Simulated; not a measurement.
**An input for Ni**

We look at Ni: an experimental structure (space group Fm-3m), with 1 atom per cell. Source: COD entry 4320495; the sample's temperature and pressure aren't taken into account, and it need not be the stable phase.

The calculation used DFT, PBE, PAW, plane waves, scalar-relativistic (development build ahead of 0.2.0).

```yaml
crystal:
  lattice:
    - [0.0, 1.76598, 1.76598]
    - [1.76598, 0.0, 1.76598]
    - [1.76598, 1.76598, 0.0]
  atoms:
    - { symbol: Ni, position: [0.0, 0.0, 0.0], spin: 2.0 }
magnetization:
  spin_polarized: true
hamiltonian:
  xc: pbe
  pseudopotentials: { kind: paw }
basis:
  ecutwfc: 420
kpoints:
  mp_grid: { grid: [13, 13, 13] }
scf:
  occupations: { method: fermi_dirac, width: 0.1 }
  lower_state_search: "off"
  algorithm: density_mixing
  max_iter: 60
  mixing: { algorithm: anderson, ndim: 8, beta: 3.0 }
output:
  forces: true
  stress: true
```

A small moment in a metal is sensitive to the mesh and the smearing. With one magnetic atom in the cell its copies can only be parallel; orders in a larger cell may lie lower. Only one magnetic start was run, with no search, so the state need not be the lowest.

Command:
```sh
dft run input.yaml --threads 2 --pin off --max-ram 5120MiB --backend cpu --events-out ev --progress --plain --runs-dir out
```

Machine: 2 threads of Arm Neoverse V2, with other jobs on the host.

Task: Does the program run this input?

Result: No, it refuses it: invalid value for `scf.mixing.beta`: must be finite and in (0, 1]; got 3

Task: What has to change?

Result: The setting at fault is “Anderson, β 3.0, history 8”: with the default settings (MSR1 mixing, preconditioner none) the same cell converges in 9 iterations, spin-polarised, site moments Ni1 0.67 μB, total 0.63 μB per cell, no gap on the k-mesh. Changes that cure it: β lowered to 0.75 (12 iterations).
